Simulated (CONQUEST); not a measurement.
# CdTe (F-43m) in CONQUEST: a series of runs

One crystal, CdTe, is run at these levels: PBE; tasks: equation of state.

Everything below comes from runs of CONQUEST 1.3. Logs are shortened: lines on timing, memory, paths and dates and some standing lists are left out, and cuts for length are marked.

## Step 1: The crystal as given

The structure is cubic, space group F-43m (No. 216). The conventional cell has a = 6.410 Å, b = 6.410 Å, c = 6.410 Å, α = 90.00°, β = 90.00°, γ = 90.00°. Te (site symmetry -43m) is surrounded by 4 Cd at 2.78 Å. Cd (site symmetry -43m) has 4 Te at 2.78 Å as nearest neighbours.

## Step 2: Equation of state, PBE, 30.95 Å³/atom (volume scaled by 0.94)

Conquest_input reads:

```
IO.Title CdTe
IO.Coordinates coords.dat
IO.FractionalAtomicCoords T
IO.Iprint 2
IO.Iprint_init 1
General.NumberOfSpecies 2
General.PseudopotentialType hamann
AtomMove.TypeOfRun static
AtomMove.FullStress T
Grid.PointsAlongX 48
Grid.PointsAlongY 48
Grid.PointsAlongZ 60
DM.SolutionMethod diagon
Diag.MPMesh T
Diag.GammaCentred T
Diag.MPMeshX 6
Diag.MPMeshY 6
Diag.MPMeshZ 4
Diag.kT 0.00183747
minE.SCTolerance 1e-6
SC.MaxIters 100
IO.AtomChargeOutput T
%block ChemicalSpeciesLabel
1 127.600 Te
2 112.410 Cd
%endblock
```

coords.dat reads:

```
    8.3904357584     0.0000000000     0.0000000000
    0.0000000000     8.3904357584     0.0000000000
    0.0000000000     0.0000000000    11.8658680448
4
  0.0000000000   0.5000000000   0.2500000000 1 T T T
  0.5000000000   0.0000000000   0.7500000000 1 T T T
  0.0000000000   0.0000000000   0.0000000000 2 T T T
  0.5000000000   0.5000000000   0.5000000000 2 T T T
```

Potentials or basis: PseudoDojo NC PBE, SZP, grid of 48 × 48 × 60 points.

Launch:

```sh
Conquest
```

The program printed:

```text
Simulation cell dimensions:     8.3904 a0 x     8.3904 a0 x    11.8659 a0

      Atomic coordinates (a0)
         Atom         X         Y         Z  Species
            1    0.0000    4.1952    2.9665        1
            2    4.1952    0.0000    8.8994        1
            3    0.0000    0.0000    0.0000        2
            4    4.1952    4.1952    5.9329        2

         Monkhorst-Pack mesh:   6 x   6 x   4 gamma-centred
        This calculation includes non-local pseudopotentials,
         with a maximum core radius of      6.95226475

    Job title: CdTe
    Job to be run: static calculation

[... 5 lines left out ...]
      Using Fermi-Dirac smearing

    Integration grid size:     48 x   48 x   60

    Integration grid spacing:  0.175 a0 x 0.175 a0 x 0.198 a0

    Number of species:  2
    --------------------------------------------------------
    |   #  mass (au)  Charge (e)  SF Rad (a0)  NSF  Label  |
    --------------------------------------------------------
    |   1    127.600      16.000        7.317   14  Te     |
    |   2    112.410      20.000        6.922   13  Cd     |
    --------------------------------------------------------
          SCF tolerance:                 0.00000100
          SCF iterations:               100

    The functional used will be GGA PBE96

           radial cut-off to be used is taken to be max PAO cut-off radius for this species:    6.952265

           greatest ang. mom. for making density from PAOs:  2

           radial cut-off to be used is taken to be max PAO cut-off radius for this species:    6.684721

           greatest ang. mom. for making density from PAOs:  2
    Minimum blocs/proc is     2160. Maximum blocs/proc is     2160
    set_atom_dens: In set_atomic_density, electrons :      72.000000000000
 matrix_size & matrix_size_padH =           54          54

    Screened ion int: energy:    -446.447753532730 Ha

    new_SC_potl: Starting.  Tolerance:  0.10000E-05

    PulayMixSC: Starting Pulay mixing, A_up =  0.500 A_dn =  0.500
    PulayMixSC: Spin non-polarised calculation.
          Harris-Foulkes Energy            :      -560.389015253294701 Ha
          (TS=0 as O(N) or entropic contribution is negligible)
          DFT Total Energy                 :      -560.352136723055992 Ha
          Total number of electrons        :        71.999999999996575
    PulayMixSC: Pulay iteration     1 residual:              0.10519E-02
          Harris-Foulkes Energy            :      -560.368558990724978 Ha
          (TS=0 as O(N) or entropic contribution is negligible)
          DFT Total Energy                 :      -560.367453398731755 Ha
          Total number of electrons        :        72.000034367738621
    PulayMixSC: Pulay iteration     2 residual:              0.34047E-03
          Harris-Foulkes Energy            :      -560.367754813753436 Ha
          (TS=0 as O(N) or entropic contribution is negligible)
          DFT Total Energy                 :      -560.367697472276404 Ha
          Total number of electrons        :        72.000055831992569
    PulayMixSC: Pulay iteration     3 residual:              0.12837E-03
          Harris-Foulkes Energy            :      -560.367713702655351 Ha
          (TS=0 as O(N) or entropic contribution is negligible)
          DFT Total Energy                 :      -560.367710862127410 Ha
          Total number of electrons        :        72.000068615078320
    PulayMixSC: Pulay iteration     4 residual:              0.20206E-04
          Harris-Foulkes Energy            :      -560.367711599143377 Ha
          (TS=0 as O(N) or entropic contribution is negligible)
          DFT Total Energy                 :      -560.367711578627791 Ha
          Total number of electrons        :        72.000069797164215
    PulayMixSC: Pulay iteration     5 residual:              0.15135E-05
          Harris-Foulkes Energy            :      -560.367711583988466 Ha
          (TS=0 as O(N) or entropic contribution is negligible)
          DFT Total Energy                 :      -560.367711581410276 Ha
          Total number of electrons        :        72.000069812028570
    PulayMixSC: Pulay iteration     6 residual:              0.42806E-06
    PulayMixSC: Reached SCF tolerance of  0.42806E-06 after      6 iterations
      | Number of electrons      =        72.000070
      |* band energy as 2Tr[K.H] =       -90.977581072142968 Ha
      |  screened ion-ion energy =      -446.447753532730076 Ha
      |  Ha correction           =         2.459290181485574 Ha
      |  XC correction           =       -25.401664794820594 Ha
      |* Harris-Foulkes energy   =      -560.367711583988466 Ha
      |* DFT total energy        =      -560.367711581410276 Ha
      |  estimated accuracy      =        -0.000000002578190 Ha

    force: Forces on atoms (Ha/a0)
    force:  Atom   X              Y              Z
    force:     1  -0.0000000000  -0.0000000000   0.0000000000
    force:     2   0.0000000000  -0.0000000000   0.0000000000
    force:     3  -0.0000000000   0.0000000000  -0.0000000000
    force:     4  -0.0000000000   0.0000000000   0.0000000000

    force: Maximum force :        0.00000000(Ha/a0) on atom         4 in z direction
    force: Force Residual:        0.00000000 Ha/a0
    force: Total stress:        -10.62394906     0.00000000     0.00000000 GPa
                             0.00000000   -10.62394906     0.00000000
                             0.00000000     0.00000000   -10.51724518
    force: Average pressure:     10.58838110 GPa

    force: Finished force
    get_E_and_F: Change in energy during last step of electronic optimisation:  0.15155E-07

    BIBLIOGRAPHY: Please consider citing the following references in the conquest.bib file

    CONQUEST:         Bowler2002pt, Miyazaki2004, Nakata2020
    Basis:            Bowler2019
    DM:               Bowler:2006xr
    Pseudopotentials: Hamann2013, Bowler2019
    XC functional:    Perdew1996
```

It took 22 s on 1 thread of Intel Xeon 6975P-C (Granite Rapids), shared host; peak memory 0.55 GiB.

What came out:

```
Free energy            : -15248.3822 eV
Pressure               : 10.6 GPa
Band gap on the k mesh : 1.49 eV
Mulliken charges       : Te -0.31; Cd +0.31 e
```

Caveat: the atomic basis is small; Mulliken charges move with the basis; spin-orbit coupling is left out, which moves the levels of the heavy elements; the basis of atomic orbitals isn't converged, which shifts pressures, moduli and gaps; the run breaks the cell's symmetry a little.

## Step 3: Equation of state, PBE, 31.60 Å³/atom (volume scaled by 0.96)

Conquest_input is that of step 2.

coords.dat reads:

```
    8.4495252809     0.0000000000     0.0000000000
    0.0000000000     8.4495252809     0.0000000000
    0.0000000000     0.0000000000    11.9494332490
4
  0.0000000000   0.5000000000   0.2500000000 1 T T T
  0.5000000000   0.0000000000   0.7500000000 1 T T T
  0.0000000000   0.0000000000   0.0000000000 2 T T T
  0.5000000000   0.5000000000   0.5000000000 2 T T T
```

Potentials or basis: PseudoDojo NC PBE, SZP, grid of 48 × 48 × 60 points.

Launch:

```sh
Conquest
```

Run time: 21 s. Hardware: 1 thread of Intel Xeon 6975P-C (Granite Rapids), shared host; peak memory 0.52 GiB.

The run converged. Its results:

```
Free energy            : -15248.5432 eV
Pressure               : 9.1 GPa
Band gap on the k mesh : 1.39 eV
Mulliken charges       : Te -0.31; Cd +0.31 e
```

Caveat: the atomic basis is small; Mulliken charges move with the basis; spin-orbit coupling is left out, which moves the levels of the heavy elements; the basis of atomic orbitals isn't converged, which shifts pressures, moduli and gaps; the run breaks the cell's symmetry a little.

## Step 4: Equation of state, PBE, 32.26 Å³/atom (volume scaled by 0.98)

Conquest_input is that of step 3.

coords.dat reads:

```
    8.5077997106     0.0000000000     0.0000000000
    0.0000000000     8.5077997106     0.0000000000
    0.0000000000     0.0000000000    12.0318457377
4
  0.0000000000   0.5000000000   0.2500000000 1 T T T
  0.5000000000   0.0000000000   0.7500000000 1 T T T
  0.0000000000   0.0000000000   0.0000000000 2 T T T
  0.5000000000   0.5000000000   0.5000000000 2 T T T
```

Launch:

```sh
Conquest
```

It took 21 s on 1 thread of Intel Xeon 6975P-C (Granite Rapids), shared host; peak memory 0.53 GiB.

Results (log left out):

| Quantity | Value |
| --- | --- |
| Free energy | -15248.6805 eV |
| Pressure | 7.7 GPa |
| Band gap on the k mesh | 1.30 eV |
| Mulliken charges | Te -0.31; Cd +0.31 e |

Caveat: the atomic basis is small; Mulliken charges move with the basis; spin-orbit coupling is left out, which moves the levels of the heavy elements; the basis of atomic orbitals isn't converged, which shifts pressures, moduli and gaps.

## Step 5: Equation of state, PBE, 32.92 Å³/atom

Conquest_input is that of step 4.

coords.dat reads:

```
    8.5652865876     0.0000000000     0.0000000000
    0.0000000000     8.5652865876     0.0000000000
    0.0000000000     0.0000000000    12.1131444589
4
  0.0000000000   0.5000000000   0.2500000000 1 T T T
  0.5000000000   0.0000000000   0.7500000000 1 T T T
  0.0000000000   0.0000000000   0.0000000000 2 T T T
  0.5000000000   0.5000000000   0.5000000000 2 T T T
```

Launch:

```sh
Conquest
```

Run time: 23 s. Hardware: 1 thread of Intel Xeon 6975P-C (Granite Rapids), shared host; peak memory 0.52 GiB.

The run converged. Its results:

```
Free energy            : -15248.7944 eV
Pressure               : 6.2 GPa
Band gap on the k mesh : 1.21 eV
Mulliken charges       : Te -0.31; Cd +0.31 e
```

Caveat: the atomic basis is small; Mulliken charges move with the basis; spin-orbit coupling is left out, which moves the levels of the heavy elements; the basis of atomic orbitals isn't converged, which shifts pressures, moduli and gaps.

## Step 6: Equation of state, PBE, 33.58 Å³/atom (volume scaled by 1.02)

Conquest_input is that of step 5.

coords.dat reads:

```
    8.6220119929     0.0000000000     0.0000000000
    0.0000000000     8.6220119929     0.0000000000
    0.0000000000     0.0000000000    12.1933662965
4
  0.0000000000   0.5000000000   0.2500000000 1 T T T
  0.5000000000   0.0000000000   0.7500000000 1 T T T
  0.0000000000   0.0000000000   0.0000000000 2 T T T
  0.5000000000   0.5000000000   0.5000000000 2 T T T
```

Potentials or basis: PseudoDojo NC PBE, SZP, grid of 48 × 48 × 60 points.

Launch:

```sh
Conquest
```

Wall time 19 s (1 thread of Intel Xeon 6975P-C (Granite Rapids), shared host); peak memory 0.51 GiB.

The run converged. Its results:

| Quantity | Value |
| --- | --- |
| Free energy | -15248.8880 eV |
| Pressure | 5.2 GPa |
| Band gap on the k mesh | 1.12 eV |
| Mulliken charges | Te -0.31; Cd +0.31 e |

Caveat: the atomic basis is small; Mulliken charges move with the basis; spin-orbit coupling is left out, which moves the levels of the heavy elements; the basis of atomic orbitals isn't converged, which shifts pressures, moduli and gaps.

## Step 7: Equation of state, PBE, 34.24 Å³/atom (volume scaled by 1.04)

Conquest_input is that of step 6.

coords.dat reads:

```
    8.6780006527     0.0000000000     0.0000000000
    0.0000000000     8.6780006527     0.0000000000
    0.0000000000     0.0000000000    12.2725462183
4
  0.0000000000   0.5000000000   0.2500000000 1 T T T
  0.5000000000   0.0000000000   0.7500000000 1 T T T
  0.0000000000   0.0000000000   0.0000000000 2 T T T
  0.5000000000   0.5000000000   0.5000000000 2 T T T
```

Launch:

```sh
Conquest
```

It took 19 s on 1 thread of Intel Xeon 6975P-C (Granite Rapids), shared host; peak memory 0.49 GiB.

The run converged. Its results:

```yaml
Free_energy: -15248.9647 eV
Pressure: 4.2 GPa
Band_gap_on_the_k_mesh: 1.04 eV
Mulliken_charges: Te -0.31; Cd +0.31 e
```

Caveat: the atomic basis is small; Mulliken charges move with the basis; spin-orbit coupling is left out, which moves the levels of the heavy elements; the basis of atomic orbitals isn't converged, which shifts pressures, moduli and gaps.

## Step 8: Equation of state, PBE, 34.90 Å³/atom (volume scaled by 1.06)

Conquest_input is that of step 7.

coords.dat reads:

```
    8.7332760325     0.0000000000     0.0000000000
    0.0000000000     8.7332760325     0.0000000000
    0.0000000000     0.0000000000    12.3507174100
4
  0.0000000000   0.5000000000   0.2500000000 1 T T T
  0.5000000000   0.0000000000   0.7500000000 1 T T T
  0.0000000000   0.0000000000   0.0000000000 2 T T T
  0.5000000000   0.5000000000   0.5000000000 2 T T T
```

Launch:

```sh
Conquest
```

It took 21 s on 1 thread of Intel Xeon 6975P-C (Granite Rapids), shared host; peak memory 0.49 GiB.

The run converged. Its results:

- Free energy: -15249.0242 eV
- Pressure: 3.1 GPa
- Band gap on the k mesh: 0.96 eV
- Mulliken charges: Te -0.31; Cd +0.31 e

Caveat: the atomic basis is small; Mulliken charges move with the basis; spin-orbit coupling is left out, which moves the levels of the heavy elements; the basis of atomic orbitals isn't converged, which shifts pressures, moduli and gaps.

## Step 9: Equation of state, PBE

Potentials or basis: PseudoDojo NC PBE, SZP, grid of 48 × 48 × 60 points.

This step only gathers the single runs of the series.

Results:

```yaml
Equilibrium_volume: "37.83 Å³/atom (rough: see the caveat)"
Bulk_modulus: 32 GPa (rough)
```

Energy against volume, from the lowest point:
```csv
volume (Å³/atom),energy (meV/atom)
30.947,160.48
31.605,120.23
32.263,85.92
32.922,57.45
33.580,34.03
34.239,14.87
34.897,0.00
```

Caveat: the minimum lies near or beyond the end of the volumes run; the atomic basis is small; the basis of atomic orbitals isn't converged, which shifts pressures, moduli and gaps. Spin-orbit coupling is left out, which matters for the levels of Te.
